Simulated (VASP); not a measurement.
A run of VASP 6.6.1 is set up as follows.

File INCAR:

```
PREC = Accurate
ENCUT = 600
EDIFF = 1E-6
ISMEAR = -1
SIGMA = 0.05
LREAL = False
LASPH = True
NELM = 100
ALGO = Normal
ISIF = 3
LWAVE = False
LCHARG = False
GGA = B5
ALDAX = 1.0
AGGAX = 1.0
AGGAC = 1.0
ALDAC = 0.0
IBRION = 2
NSW = 40
EDIFFG = -0.01
```

File KPOINTS:

```
Automatic mesh
0
Gamma
  7 7 4
```

The input POSCAR:

```
MgTe
1.0
    4.5200000000      0.0000000000      0.0000000000
   -2.2600000000      3.9144348251      0.0000000000
    0.0000000000      0.0000000000      7.3300000000
Te Mg
2 2
Direct
    0.6666666667      0.3333333333      0.8850000000
    0.3333333333      0.6666666667      0.3850000000
    0.6666666667      0.3333333333      0.5000000000
    0.3333333333      0.6666666667      0.0000000000
```

Potentials or basis: VASP PAW PBE potentials, release 64 (Te, Mg).

Run with:

```console
$ cat potpaw_PBE.64/Te/POTCAR potpaw_PBE.64/Mg/POTCAR > POTCAR
$ mpirun -np 1 vasp_std > vasp.out
```

What does it give for the band gap on the k mesh?

2.28 eV, direct.

Predict the relaxed cell.

a = 4.663 Å, b = 4.663 Å, c = 7.613 Å, α = 90.00°, β = 90.00°, γ = 120.00°.

Estimate the relaxed volume.

35.84 Å³/atom.

What does it give for the space group after relaxing (to 0.05 Å)?

P6_3mc (No. 186).

Final structure:
```
CELL_PARAMETERS angstrom
4.66326 0.00000 0.00000
-2.33163 4.03850 0.00000
0.00000 0.00000 7.61334
ATOMIC_POSITIONS crystal
Te 0.66667 0.33333 0.88034
Te 0.33333 0.66667 0.38034
Mg 0.66667 0.33333 0.50466
Mg 0.33333 0.66667 0.00466
```

Caveat: the PAW data sets were made with another functional, which shifts forces and pressure a little; spin-orbit coupling is left out, which moves the levels of the heavy elements; the volume moved by +11 % from the deposited cell, more than functionals usually miss. BLYP gives volumes clearly too large for solids.

The BLYP cell relaxation behind this (4 atoms in its input) took 7.2 min of wall time on one MPI rank of Intel Xeon Platinum 8488C (Sapphire Rapids). The host was shared, so the time is rough.
